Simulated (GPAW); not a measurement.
Crystal: HfC.

```
CELL_PARAMETERS angstrom
0.00000 2.32500 2.32500
2.32500 0.00000 2.32500
2.32500 2.32500 0.00000
ATOMIC_POSITIONS crystal
Hf 0.50000 0.50000 0.50000
C 0.00000 0.00000 0.00000
```

- Program: GPAW 26.7.0
- Task: relaxation of cell and atoms
- Functional: PBEsol
- Dispersion: D3(BJ)
- Potentials or basis: PAW data sets generated in the run's folder for this functional
- Cutoff: 800 eV
- Basis: pw
- k mesh: 10 × 10 × 10
- Occupations: fermi-dirac, width 0.05 eV
- Spin: no spin polarisation

At the start: pressure -10.0 GPa; volume 12.57 Å³/atom.

Q: How do energy, volume and symmetry change on relaxing?

A: Over 4 steps the energy falls by 15.7 meV/atom and the volume is 12.06 Å³/atom (-4.0 %); space group Fm-3m (No. 225, to 0.05 Å).

Step by step:
```csv
step,energy change (eV),largest force (eV/Å),pressure (GPa),volume (Å³)
1,0.0000,0.0000,-10.00,25.14
2,-0.0207,0.0000,-6.11,24.72
3,-0.0314,0.0000,0.28,24.10
4,-0.0315,0.0000,-0.01,24.12
```

Final structure:
```yaml
crystal:
  lattice:
    - [0.00000, 2.29339, 2.29339]
    - [2.29339, 0.00000, 2.29339]
    - [2.29339, 2.29339, 0.00000]
  atoms:
    - { symbol: Hf, position: [0.50000, 0.50000, 0.50000] }
    - { symbol: C, position: [0.00000, 0.00000, 0.00000] }
```

Caveat: the real-space grid changes only in steps as the cell moves; pairwise dispersion overbinds metals, which lowers pressure and volume.

Time and hardware: the PBEsol+D3(BJ) cell relaxation behind this (2 atoms in its input) took 89 s (wall time) on one thread of Arm Neoverse V1. The host was shared with other jobs, which can slow a run.
